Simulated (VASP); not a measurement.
ZnGeAs2:

```xyz
8
Lattice="-2.8350 2.8350 5.5750 2.8350 -2.8350 5.5750 2.8350 2.8350 -5.5750" Properties=species:S:1:pos:R:3 pbc="T T T"
As    1.4175   -1.3381    4.1813
As    1.3381    1.4175    6.9688
As    1.4175    4.1731   -1.3937
As    1.4969    1.4175    1.3938
Ge    2.8350    0.0000    2.7875
Ge    0.0000    0.0000    5.5750
Zn    0.0000    2.8350    2.7875
Zn    0.0000    0.0000    0.0000
```

- Program: VASP 6.6.1
- Task: relaxation of cell and atoms
- Functional: PBEsol
- Potentials or basis: VASP PAW PBE potentials, release 64 (As, Ge_d, Zn)
- Cutoff: 600 eV
- k mesh: 6 × 6 × 6
- Occupations: gaussian, width 0.02 eV
- Spin: no spin polarisation

At the start: pressure 0.7 GPa; volume 22.40 Å³/atom.

Problem. How do energy, volume and symmetry change on relaxing?

Solution. Over 8 steps the energy falls by 18.8 meV/atom and the volume is 22.44 Å³/atom (+0.1 %); space group I-42d (No. 122, to 0.05 Å).

Step by step:
```
step  energy change (eV)  largest force (eV/Å)  pressure (GPa)  volume (Å³)
   1              0.0000                0.8774            0.72       179.23
   2             -0.1089                0.4067           -0.63       181.84
   3             -0.1267                0.1433           -1.32       183.42
   4             -0.1484                0.0253            0.31       178.65
   5             -0.1492                0.0027            0.04       179.39
   6             -0.1492                0.0057            0.00       179.47
   7             -0.1498                0.0076            0.00       179.48
   8             -0.1503                0.0107            0.00       179.49
```

Final structure:
```
As Ge Zn
1.0
    -2.83078    2.83078    5.59973
     2.83078   -2.83078    5.59973
     2.83078    2.83078   -5.59973
As Ge Zn
4 2 2
Direct
  0.12398 0.62500 0.99898
  0.87500 0.87602 0.50102
  0.62602 0.12500 0.00102
  0.37500 0.37398 0.49898
  0.25000 0.75000 0.50000
  0.50000 0.50000 0.00000
  0.75000 0.25000 0.50000
  0.00000 0.00000 0.00000
```

Caveat: the PAW data sets were made with another functional, which shifts forces and pressure a little.

Run time: the PBEsol cell relaxation behind this (8 atoms in its input) took 7.5 min on 4 MPI ranks of Intel Xeon 6975P-C (Granite Rapids). Command: `mpirun -np 4 vasp_std > vasp.out`. The host was shared with other jobs, which can slow a run.
